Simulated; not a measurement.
Crystal: CuO (Tenorite).

```
Cu O
1.0
     2.34185   -1.71130    0.00000
     2.34185    1.71130    0.00000
    -0.85003    0.00000    5.05787
Cu O
2 2
Direct
  0.50000 0.00000 0.50000
  0.00000 0.50000 0.00000
  0.41840 0.58160 0.75000
  0.58160 0.41840 0.25000
```

* Program: an electronic-structure code
* Task: relaxation of cell and atoms
* Functional: PBEsol
* Potentials or basis: built-in PAW
* Cutoff: 420 eV (not typed: the program's choice for these potentials)
* k mesh: 10 × 10 × 5
* Occupations: fermi-dirac, width 0.05 eV
* Spin: no spin polarisation

At the start: volume 10.13 Å³/atom.

Question: Where does the relaxation end?

Answer: It ends after 21 steps and the volume is 10.67 Å³/atom (+5.2 %); space group P4_2/mmc (No. 131, to 0.05 Å).

Step by step:
```tsv
step	energy change (eV)	largest force (eV/Å)	volume (Å³)
1	0.0000	0.3619	40.54
2	-0.0231	0.2980	40.67
3	-0.0694	0.0223	41.31
4	-0.0825	0.0120	40.98
5	-0.0871	0.0004	41.71
6	-0.0872	0.0010	41.79
7	-0.0872	0.0000	41.79
8	-0.1169	0.0018	41.79
9	-0.1289	0.0087	42.15
10	-0.1325	0.0151	42.54
11	-0.1331	0.0017	42.48
12	-0.1438	0.0032	42.48
13	-0.1466	0.0011	42.59
14	-0.1466	0.0013	42.65
15	-0.1467	0.0001	42.64
16	-0.1488	0.0005	42.64
17	-0.1492	0.0002	42.66
18	-0.1492	0.0000	42.66
19	-0.1495	0.0000	42.66
20	-0.1495	0.0000	42.66
21	-0.1495	0.0000	42.66
```

Final structure:
```yaml
crystal:
  lattice:
    - [2.04502, -2.04328, 0.15948]
    - [2.04502, 2.04328, 0.15948]
    - [-0.39784, 0.00000, 5.07417]
  atoms:
    - { symbol: Cu, position: [0.50000, 0.00000, 0.50000] }
    - { symbol: Cu, position: [0.00000, 0.50000, 0.00000] }
    - { symbol: O, position: [0.49989, 0.50011, 0.75000] }
    - { symbol: O, position: [0.50011, 0.49989, 0.25000] }
```

Caveat: the plane-wave basis is chosen anew once the cell has moved, so the energies of steps on either side of that aren't comparable; the pressure holds a Pulay correction of +0.7 GPa for the finite cutoff; the run has no spin polarisation; the PAW data sets come from PBE, with cores solved anew for the run's functional, which leaves a small shift of forces and pressure.

Cost: the PBEsol cell relaxation behind this (4 atoms in its input) took 1.9 min of wall time on 2 threads of Arm Neoverse V2, with a peak memory of 0.43 GiB. Launch command: `dft run input.yaml --threads 2 --pin off --max-ram 5632MiB --backend cpu --events-out ev --progress --plain --runs-dir out`. The host was shared, so the time is rough. The program was a development build.
